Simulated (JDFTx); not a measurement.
Runs of JDFTx 1.7.0 (patched build) on CsI. It takes space group Pm-3m (No. 221, cubic). Conventional cell: a = 4.567 Å, b = 4.567 Å, c = 4.567 Å, α = 90.00°, β = 90.00°, γ = 90.00°. Cs (site symmetry m-3m) is surrounded by 8 I at 3.95 Å. I (site symmetry m-3m) is surrounded by 8 Cs at 3.95 Å. 

```tsv
task	level	cell	k mesh	SCF threshold on the energy	gap on the mesh (eV)	pressure (GPa)	relaxed volume (Å³/atom)
relaxation of the atoms	PBE	atoms relaxed from: relaxed cell strained by 0.01 in Voigt component 1	5 × 5 × 5	1e-10 Ha	3.68	-0.1	-
relaxation of cell and atoms	PBE+D3	relaxed	6 × 6 × 6	1e-09 Ha	(a)	0.0	50.63
relaxation of the atoms	PBE	atoms relaxed from: relaxed cell strained by -0.01 in Voigt component 1	5 × 5 × 5	1e-10 Ha	3.73	0.1	-
relaxation of cell and atoms	PBE	relaxed	5 × 5 × 5	1e-10 Ha	3.73	0.0	50.68
relaxation of the atoms	PBE	atoms relaxed from: relaxed cell strained by -0.01 in Voigt component 4	5 × 5 × 5	1e-10 Ha	3.72	0.0	-
relaxation of the atoms	PBE	atoms relaxed from: relaxed cell strained by 0.01 in Voigt component 4	5 × 5 × 5	1e-10 Ha	3.72	0.0	-
```

Alike in all rows: potentials or basis PseudoDojo-SR-PBE-0.5-standard; no spin polarisation; cutoff (eV) 952; smearing fermi-dirac 0.05 eV.

Q: Fill in the values left out.

A: (a) 3.69.

Caveats: spin-orbit coupling is left out, which moves the levels of the heavy elements; an odd mesh through Γ misses points on the zone boundary, where band edges often lie (some runs); the relaxation stopped at its first step, so nothing moved (some runs); the plane waves are those of the starting cell, so after so large a change of volume the result is rough (some runs).

A k mesh can miss the band edges, and the runs leave out spin-orbit coupling on Cs, I.

Wall-clock times with 2 atoms in the input: PBE relaxation (4 runs), 2.9 to 4.2 min each on one thread of Intel Xeon Platinum 8375C (Ice Lake); PBE cell relaxation, 4.9 min on one thread of Intel Xeon Platinum 8375C (Ice Lake); PBE+D3 cell relaxation, 9.3 min on one thread of Arm Neoverse V1. Launch command: `jdftx -c 1 -i CsI.in -o CsI.out`. The times give a sense of scale, and aren't a controlled comparison. The hosts were shared with other jobs, which can slow a run.
